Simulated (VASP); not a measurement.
# MnS: equation of state with PBEsol

The system is MnS.

```
Mn S
1.0
     0.00000    2.60450    2.60450
     2.60450    0.00000    2.60450
     2.60450    2.60450    0.00000
Mn S
1 1
Direct
  0.00000 0.00000 0.00000
  0.50000 0.50000 0.50000
```

```yaml
Program: VASP 6.6.1
Task: equation of state
Functional: PBEsol
Potentials_or_basis: VASP PAW PBE potentials, release 64 (Mn_pv, S)
Cutoff: 520 eV
k_mesh: 9 × 9 × 9
Occupations: fermi-dirac, width 0.05 eV
Spin: collinear spin, ferromagnetic start
Starting_moments: "[4.0, 0.0] μB"
```

```
Equilibrium volume : 14.99 Å³/atom (rough: see the caveat)
Bulk modulus       : 43 GPa (rough)
```

Energy against volume, from the lowest point:
| volume (Å³/atom) | energy (meV/atom) |
| --- | --- |
| 16.607 | 0.00 |
| 16.961 | 10.96 |
| 17.314 | 23.75 |
| 17.667 | 38.48 |
| 18.021 | 55.10 |
| 18.374 | 73.42 |
| 18.727 | 93.30 |

All runs of the series together: 3 min on 1 thread of Intel(R) Xeon(R) 6975P-C (Granite Rapids), on a shared host.

Caveat: the fit is doubtful: noisy points or a state that changes with volume; the minimum lies near or beyond the end of the volumes run; the PAW data sets were made with another functional, which shifts forces and pressure a little.
